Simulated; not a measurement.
# Ga3Ni5: starts and ends of a spin-polarised SCF

How much does the result for Ga3Ni5 depend on the starting moments? The same cell is run from several starts. System: Ga$_{3}$Ni$_{5}$, the deposited crystal structure (space group Cmmm); the cell holds 8 atoms. Source: COD entry 1523251.

Program: an electronic-structure code. Level of theory: DFT PBE, PAW, plane waves, scalar-relativistic. These are calculated values, not measurements.

### Step 1. Starting point

The structure is orthorhombic, space group Cmmm (No. 65). Conventional cell: a = 6.720 Å, b = 7.530 Å, c = 3.770 Å, α = 90.00°, β = 90.00°, γ = 90.00°. Ga (site symmetry m2m) is surrounded by 10 Ni at 2.48 to 2.59 Å and 2 Ga at 2.74 Å. Ga (site symmetry mmm) has 8 Ni at 2.49 to 2.52 Å and 4 Ga at 2.74 Å as nearest neighbours. Ni (site symmetry 2mm) has 6 Ga at 2.48 to 2.57 Å and 6 Ni at 2.56 to 2.66 Å as nearest neighbours. Around Ni (site symmetry mmm) lie 8 Ni at 2.52 to 2.56 Å and 4 Ga at 2.59 Å. Ni (site symmetry 2/m) is surrounded by 6 Ga at 2.52 to 2.53 Å and 6 Ni at 2.52 to 2.66 Å.

As a file:

```cif
data_structure
_symmetry_space_group_name_H-M 'P 1'
_symmetry_Int_Tables_number 1
_cell_length_a 5.0463
_cell_length_b 5.0463
_cell_length_c 3.7700
_cell_angle_alpha 90.000
_cell_angle_beta 90.000
_cell_angle_gamma 96.507
_cell_volume 95.38
loop_
_atom_site_label
_atom_site_type_symbol
_atom_site_fract_x
_atom_site_fract_y
_atom_site_fract_z
_atom_site_occupancy
Ga1 Ga 0.73600 0.26400 0.50000 1
Ga2 Ga 0.26400 0.73600 0.50000 1
Ga3 Ga 0.00000 0.00000 0.00000 1
Ni1 Ni 0.24200 0.24200 0.50000 1
Ni2 Ni 0.75800 0.75800 0.50000 1
Ni3 Ni 0.50000 0.50000 0.00000 1
Ni4 Ni 0.00000 0.50000 0.00000 1
Ni5 Ni 0.50000 0.00000 0.00000 1
```

Labels such as Ni8 number the atoms in the order of the input file.

The first starts: parallel moments, plain SCF; opposed moments +++--, plain SCF; no spin polarisation; spin on, no moments given (the program may seed its own), plain SCF. What is tried next depends on their ends.

A plain SCF has the search for lower states switched off and ends at the first converged state. 

The total moment includes the space between the atomic spheres.

### Step 2. Parallel moments, plain SCF

File input.yaml:

```yaml
crystal:
  lattice:
    - [3.36, -3.765, 0.0]
    - [3.36, 3.765, 0.0]
    - [0.0, 0.0, 3.77]
  atoms:
    - { symbol: Ga, position: [0.736, 0.264, 0.5] }
    - { symbol: Ga, position: [0.264, 0.736, 0.5] }
    - { symbol: Ga, position: [0.0, 0.0, 0.0] }
    - { symbol: Ni, position: [0.242, 0.242, 0.5], spin: 2.0 }
    - { symbol: Ni, position: [0.758, 0.758, 0.5], spin: 2.0 }
    - { symbol: Ni, position: [0.5, 0.5, 0.0], spin: 2.0 }
    - { symbol: Ni, position: [0.0, 0.5, 0.0], spin: 2.0 }
    - { symbol: Ni, position: [0.5, 0.0, 0.0], spin: 2.0 }
magnetization:
  spin_polarized: true
hamiltonian:
  xc: pbe
  pseudopotentials: { kind: paw }
basis:
  ecutwfc: 420
kpoints:
  mp_grid: { grid: [4, 4, 5] }
scf:
  occupations: { method: gaussian, width: 0.1 }
  lower_state_search: "off"
output:
  forces: true
  stress: true
```

What it wrote, cut to the lines that bear on the results:

```text
[...]
Pseudopotentials: kind: paw
Pseudopotential: Ga, paw, valence charge 13, recommended cutoff 420 eV (normal), Ga.paw
Pseudopotential: Ni, paw, valence charge 18, recommended cutoff 420 eV (normal), Ni.paw
Functional definition: PBE
[...]
Crystal: 8 atoms, lattice volume = 95.384 Å³
Basis set: ecut = 420 eV, 1875 PW (Γ), exchange–correlation on 72×72×54 points (8 copies of the dense FFT grid, shifted against one another)
Bands: 84, of which v1, the nominal top of the filled ones, is band 65 counted from 1 (64 counted from 0)
Symmetry: 8 space group operations
Space group: Cmmm (ITA 65), of the structure as read, at distance tolerance 4.6e-5 Å
Magnetic group: BNS 65.481 (UNI 579), of the structure as read, at distance tolerance 4.6e-5 Å
k-points: 21 of 80
[...]
Starting moments: Σ|m| = 10 μB on 5 of 8 sites
[...]
SCF iter   1: F=—  HF=-40550.063442 eV  |F-HF|=—  |Δ(HF+E_count)|=         —  Δρ=2.14e-1 (↑9.75e-2 ↓2.14e-1)  dr2=1.46e1  dr2_m=2.07e1  M=1.876 μB ∫|m|=2.973 μB  β_m=0.30  ethr=3.10e-3  ⟨swp⟩=5.2  Hψ=11470  notcnv=0  defer=35
[...]
spin=Collinear: Kerker preconditioning applied to the charge; magnetization (m = ρ↑ − ρ↓) channel mixes plain (no charge-response kernel on spin).
[...]
spin-set hold released at iteration 2 (the charge has settled, or the pull on large starting moments outlasts its swing): the magnetisation degrees of freedom join the quasi-Newton model from the next iteration; the mixer history was flushed
[...]
SCF iter  21: F=-40550.504648 eV  HF=-40550.504648 eV  |F-HF|=2.24e-8  |Δ(HF+E_count)|=   2.47e-9  Δρ=2.88e-6 (↑2.88e-6 ↓2.53e-6)  dr2=2.05e-8  dr2_m=8.11e-11  M=0.000 μB ∫|m|=0.000 μB  ethr=6.08e-11  ⟨swp⟩=2.8  Hψ=10767  notcnv=0
WARN: the starting moments were not kept: the SCF closed with an absolute magnetisation of 1.6e-5 μB, where they sum to 10 μB in size (5 sites). That is at most 0.1 of that sum. Measured as dr2_m measures the in/out step, that magnetisation stands 1.5e-10 eV from none, at or under the [...]
SCF converged after 21 iterations
Magnetization: 0.0000 μB (64.5000 up, 64.5000 down)
Absolute magnetization: 0.0000 μB (∫|ρ↑−ρ↓|, with the PAW one-centre terms)
Spin contamination: 0.0000 ħ² per cell (⟨S²⟩ above its minimum at these occupations)
[...]
Free energy (F): -40550.504648 eV
[...]
E sigma→0 (E₀):  -40550.491457 eV
Entropy (-TS):   -0.026380 eV (-3.298 meV/atom)
Fermi energy:    16.599775 eV
[...]
--- Forces (eV/Å), atoms counted from 1 ---
  atom   1  Ga     0.00000000     0.56739579     0.00000000
  atom   2  Ga     0.00000000    -0.56739579     0.00000000
  atom   3  Ga    -0.00000000     0.00000000     0.00000000
  atom   4  Ni    -0.26925017     0.00000000     0.00000000
  atom   5  Ni     0.26925017     0.00000000     0.00000000
  atom   6  Ni     0.00000000     0.00000000     0.00000000
  atom   7  Ni     0.00000000    -0.00000000     0.00000000
  atom   8  Ni    -0.00000000     0.00000000     0.00000000
[...]
--- Stress (GPa, compression-positive) ---
        1.005411       0.000000       0.000000
        0.000000       1.207894       0.000000
        0.000000       0.000000      -1.378524
  P = ⅓ Tr σ = 0.2783 GPa (2.783 kbar)
```

It took 50 s on 2 threads of an x86-64 CPU, shared host; peak memory 0.59 GiB.

End: non-magnetic, no gap on the k-mesh.

### Step 3. Opposed moments +++--, plain SCF

Edit input.yaml of step 2 so:

```diff
@@ -12,4 +12,4 @@
     - { symbol: Ni, position: [0.5, 0.5, 0.0], spin: 2.0 }
-    - { symbol: Ni, position: [0.0, 0.5, 0.0], spin: 2.0 }
-    - { symbol: Ni, position: [0.5, 0.0, 0.0], spin: 2.0 }
+    - { symbol: Ni, position: [0.0, 0.5, 0.0], spin: -2.0 }
+    - { symbol: Ni, position: [0.5, 0.0, 0.0], spin: -2.0 }
 magnetization:
```

What it wrote, cut to the lines that bear on the results:

```text
[... 22 lines as in an earlier run ...]
Starting moments: Σ|m| = 10 μB on 5 of 8 sites
[... 2 lines as in an earlier run ...]
SCF iter   1: F=—  HF=-40550.115432 eV  |F-HF|=—  |Δ(HF+E_count)|=         —  Δρ=1.72e-1 (↑1.52e-1 ↓1.72e-1)  dr2=1.42e1  dr2_m=1.95e1  M=0.517 μB ∫|m|=2.900 μB  β_m=0.30  ethr=3.10e-3  ⟨swp⟩=5.1  Hψ=11501  notcnv=0  defer=115
[...]
[... 1 line as in an earlier run ...]
[...]
[... 1 line as in an earlier run ...]
[...]
SCF iter  22: F=-40550.504648 eV  HF=-40550.504648 eV  |F-HF|=7.25e-9  |Δ(HF+E_count)|=   1.16e-9  Δρ=1.65e-6 (↑1.65e-6 ↓1.46e-6)  dr2=7.17e-9  dr2_m=3.75e-11  M=0.000 μB ∫|m|=0.000 μB  ethr=1.75e-11  ⟨swp⟩=2.0  Hψ=8507  notcnv=0
WARN: the starting moments were not kept: the SCF closed with an absolute magnetisation of 1.7e-5 μB, where they sum to 10 μB in size (5 sites). That is at most 0.1 of that sum. Measured as dr2_m measures the in/out step, that magnetisation stands 1.9e-10 eV from none, at or under the [...]
SCF converged after 22 iterations
Magnetization: 0.0000 μB (64.5000 up, 64.5000 down)
Absolute magnetization: 0.0000 μB (∫|ρ↑−ρ↓|, with the PAW one-centre terms)
Spin contamination: 0.0000 ħ² per cell (⟨S²⟩ above its minimum at these occupations)
[...]
Free energy (F): -40550.504648 eV
[...]
E sigma→0 (E₀):  -40550.491458 eV
Entropy (-TS):   -0.026380 eV (-3.297 meV/atom)
Fermi energy:    16.599784 eV
[... 30 lines left out: energy terms, forces, stress ...]
```

It took 34 s on 2 threads of an x86-64 CPU, shared host; peak memory 0.61 GiB.

The run ends in the same state as step 2 (non-magnetic); it took 22 iterations.

### Step 4. No spin polarisation

File input.yaml:

```yaml
crystal:
  lattice:
    - [3.36, -3.765, 0.0]
    - [3.36, 3.765, 0.0]
    - [0.0, 0.0, 3.77]
  atoms:
    - { symbol: Ga, position: [0.736, 0.264, 0.5] }
    - { symbol: Ga, position: [0.264, 0.736, 0.5] }
    - { symbol: Ga, position: [0.0, 0.0, 0.0] }
    - { symbol: Ni, position: [0.242, 0.242, 0.5] }
    - { symbol: Ni, position: [0.758, 0.758, 0.5] }
    - { symbol: Ni, position: [0.5, 0.5, 0.0] }
    - { symbol: Ni, position: [0.0, 0.5, 0.0] }
    - { symbol: Ni, position: [0.5, 0.0, 0.0] }
hamiltonian:
  xc: pbe
  pseudopotentials: { kind: paw }
basis:
  ecutwfc: 420
kpoints:
  mp_grid: { grid: [4, 4, 5] }
scf:
  occupations: { method: gaussian, width: 0.1 }
  lower_state_search: "off"
output:
  forces: true
  stress: true
```

What it wrote, cut to the lines that bear on the results:

```text
[... 11 lines as in an earlier run ...]
Bands: 74, of which v1, the nominal top of the filled ones, is band 65 counted from 1 (64 counted from 0)
[... 8 lines as in an earlier run ...]
[...]
[... 2 lines as in an earlier run ...]
SCF iter   1: F=—  HF=-40550.514488 eV  |F-HF|=—  |Δ(HF+E_count)|=         —  Δρ=1.36e-2  dr2=1.54e-1  ethr=1.77e-3  ⟨swp⟩=5.6  Hψ=4899  notcnv=0  defer=9
[...]
SCF iter   9: F=-40550.504648 eV  HF=-40550.504648 eV  |F-HF|=8.33e-9  |Δ(HF+E_count)|=   3.48e-8  Δρ=4.48e-6  dr2=1.97e-8  ethr=7.75e-11  ⟨swp⟩=4.7  Hψ=5780  notcnv=0
[...]
SCF converged after 9 iterations
Free energy (F): -40550.504648 eV
[...]
E sigma→0 (E₀):  -40550.491457 eV
Entropy (-TS):   -0.026380 eV (-3.298 meV/atom)
Fermi energy:    16.599779 eV
[... 30 lines left out: energy terms, forces, stress ...]
```

It took 8.1 s on 2 threads of an x86-64 CPU, shared host; peak memory 0.49 GiB.

Nothing new: the 9 iterations lead to the state found in step 2 (non-magnetic).

### Step 5. Spin on, no moments given (the program may seed its own), plain SCF

Edit input.yaml of step 4 so:

```diff
@@ -27 +27,3 @@
   stress: true
+magnetization:
+  spin_polarized: true
```

What it wrote, cut to the lines that bear on the results:

```text
[... 11 lines as in an earlier run ...]
Bands: 78, of which v1, the nominal top of the filled ones, is band 65 counted from 1 (64 counted from 0)
[... 8 lines as in an earlier run ...]
[...]
[... 2 lines as in an earlier run ...]
SCF iter   1: F=—  HF=-40552.436269 eV  |F-HF|=—  |Δ(HF+E_count)|=         —  Δρ=5.93e-2 (↑5.93e-2 ↓5.93e-2)  dr2=1.21e1  dr2_m=0.00e0  M=0.000 μB ∫|m|=0.000 μB  β_m=0.30  ethr=3.10e-3  ⟨swp⟩=5.2  Hψ=5012  notcnv=0  defer=37
[...]
[... 1 line as in an earlier run ...]
[...]
SCF iter  22: F=-40550.504648 eV  HF=-40550.504648 eV  |F-HF|=1.82e-8  |Δ(HF+E_count)|=   1.14e-7  Δρ=3.56e-6 (↑3.56e-6 ↓3.56e-6)  dr2=3.18e-8  dr2_m=0.00e0  M=0.000 μB ∫|m|=0.000 μB  ethr=7.75e-11  ⟨swp⟩=3.1  Hψ=6056  notcnv=0
[...]
SCF converged after 22 iterations
Magnetization: 0.0000 μB (64.5000 up, 64.5000 down)
Absolute magnetization: 0.0000 μB (∫|ρ↑−ρ↓|)
Spin contamination: 0.0000 ħ² per cell (⟨S²⟩ above its minimum at these occupations)
Per-site moments (μB) at R_I (Å): [(0.0, 1.0241251954943058), (0.0, 1.0241251954943058), (0.0, 1.0269412253786727), (0.0, 1.024125195494306), (0.0, 1.0241251954943058), (0.0, 1.040792862305734), (0.0, 1.040792862305734), (0.0, 1.040792862305734)]
Free energy (F): -40550.504648 eV
[...]
E sigma→0 (E₀):  -40550.491458 eV
Entropy (-TS):   -0.026379 eV (-3.297 meV/atom)
Fermi energy:    16.599780 eV
[... 30 lines left out: energy terms, forces, stress ...]
```

Wall time 24 s (2 threads of an x86-64 CPU, shared host); peak memory 0.57 GiB.

This is the state of step 2 again (non-magnetic), after 22 iterations.

### Step 6. Parallel moments scaled by 1.5, plain SCF

File input.yaml:

```yaml
crystal:
  lattice:
    - [3.36, -3.765, 0.0]
    - [3.36, 3.765, 0.0]
    - [0.0, 0.0, 3.77]
  atoms:
    - { symbol: Ga, position: [0.736, 0.264, 0.5] }
    - { symbol: Ga, position: [0.264, 0.736, 0.5] }
    - { symbol: Ga, position: [0.0, 0.0, 0.0] }
    - { symbol: Ni, position: [0.242, 0.242, 0.5], spin: 3.0 }
    - { symbol: Ni, position: [0.758, 0.758, 0.5], spin: 3.0 }
    - { symbol: Ni, position: [0.5, 0.5, 0.0], spin: 3.0 }
    - { symbol: Ni, position: [0.0, 0.5, 0.0], spin: 3.0 }
    - { symbol: Ni, position: [0.5, 0.0, 0.0], spin: 3.0 }
magnetization:
  spin_polarized: true
hamiltonian:
  xc: pbe
  pseudopotentials: { kind: paw }
basis:
  ecutwfc: 420
kpoints:
  mp_grid: { grid: [4, 4, 5] }
scf:
  occupations: { method: gaussian, width: 0.1 }
  lower_state_search: "off"
output:
  forces: true
  stress: true
```

What it wrote, cut to the lines that bear on the results:

```text
[... 11 lines as in an earlier run ...]
Bands: 87, of which v1, the nominal top of the filled ones, is band 65 counted from 1 (64 counted from 0)
[... 10 lines as in an earlier run ...]
Starting moments: Σ|m| = 15 μB on 5 of 8 sites
[... 2 lines as in an earlier run ...]
SCF iter   1: F=—  HF=-40545.685771 eV  |F-HF|=—  |Δ(HF+E_count)|=         —  Δρ=2.76e-1 (↑1.77e-1 ↓2.76e-1)  dr2=1.09e1  dr2_m=4.42e1  M=2.863 μB ∫|m|=4.141 μB  β_m=0.30  ethr=3.10e-3  ⟨swp⟩=5.3  Hψ=12349  notcnv=0  defer=29
[...]
[... 1 line as in an earlier run ...]
[...]
spin-set hold released at iteration 9 (site moments contracting): the magnetisation degrees of freedom join the quasi-Newton model from the next iteration; the mixer history was flushed
[...]
SCF iter  27: F=-40550.504648 eV  HF=-40550.504648 eV  |F-HF|=5.82e-10  |Δ(HF+E_count)|=  2.18e-11  Δρ=5.70e-7 (↑3.23e-7 ↓5.70e-7)  dr2=3.49e-10  dr2_m=5.09e-11  M=-0.000 μB ∫|m|=0.000 μB  ethr=3.80e-12  ⟨swp⟩=1.7  Hψ=8461  notcnv=0
WARN: the starting moments were not kept: the SCF closed with an absolute magnetisation of 1.8e-5 μB, where they sum to 15 μB in size (5 sites). That is at most 0.1 of that sum. Measured as dr2_m measures the in/out step, that magnetisation stands 1.9e-10 eV from none, at or under the [...]
SCF converged after 27 iterations
Magnetization: -0.0000 μB (64.5000 up, 64.5000 down)
Absolute magnetization: 0.0000 μB (∫|ρ↑−ρ↓|, with the PAW one-centre terms)
Spin contamination: 0.0000 ħ² per cell (⟨S²⟩ above its minimum at these occupations)
[...]
Free energy (F): -40550.504648 eV
[...]
E sigma→0 (E₀):  -40550.491458 eV
Entropy (-TS):   -0.026380 eV (-3.297 meV/atom)
Fermi energy:    16.599786 eV
[... 30 lines left out: energy terms, forces, stress ...]
```

Run time: 39 s. Hardware: 2 threads of an x86-64 CPU, shared host; peak memory 0.59 GiB.

The run ends in the same state as step 2 (non-magnetic); it took 27 iterations.

### Step 7. All ends together

```tsv
step	iterations	state	moments of Ni4 Ni5 Ni6 Ni7 Ni8 (μB)	total (μB)	gap (eV)	pressure (GPa)	above lowest (meV/atom)
2	21	1	0.00 0.00 0.00 0.00 0.00	0.00	none	0.3	0.0
3	22	1	0.00 0.00 0.00 0.00 0.00	0.00	none	0.3	0.0
4	9	1	0.00 0.00 0.00 0.00 0.00	0.00	none	0.3	0.0
5	22	1	0.00 0.00 0.00 0.00 0.00	0.00	none	0.3	0.0
6	27	1	0.00 0.00 0.00 0.00 0.00	0.00	none	0.3	0.0
```

States are numbered from the lowest. Starts by step: 2 parallel moments, plain SCF; 3 opposed moments +++--, plain SCF; 4 no spin polarisation; 5 spin on, no moments given (the program may seed its own), plain SCF; 6 parallel moments scaled by 1.5, plain SCF.

The 5 runs of this session took 2.6 min in all, from 8.1 s to 50 s each.

Decimal logarithm of the largest residual (eV) by iteration, counted through all cycles of a run:

```tsv
iteration	step 2	step 3	step 4	step 5	step 6
1	1.3	1.3	-0.8	1.1	1.6
2	1.2	1.2	-1.6	0.2	1.3
3	1.0	1.0	-2.7	0.1	1.1
4	1.4	1.2	-3.9	0.5	0.9
5	0.7	0.3	-4.3	1.0	0.7
6	-0.6	-0.9	-5.0	0.5	0.5
8	-0.4	-0.3	-6.9	0.9	0.2
10	-2.4	-2.4	-	-0.7	-0.2
13	-3.3	-4.4	-	-2.2	-1.8
15	-4.4	-4.4	-	-3.0	-1.9
18	-6.3	-6.7	-	-4.3	-3.3
20	-7.1	-7.3	-	-5.7	-4.1
22	-	-8.1	-	-7.5	-5.4
25	-	-	-	-	-7.6
27	-	-	-	-	-9.5
```

### Step 8. Results

```
         quantity                    value
  distinct states  1 from 5 converged runs
     lowest state             non-magnetic
     total moment         0.00 μB per cell
gap on the k-mesh                     none
         pressure                  0.3 GPa
    largest force               0.567 eV/Å
```

5 runs converged, all to one state. Spin polarisation gains nothing here: every starting moment dies out. A lower state than any found can't be excluded.
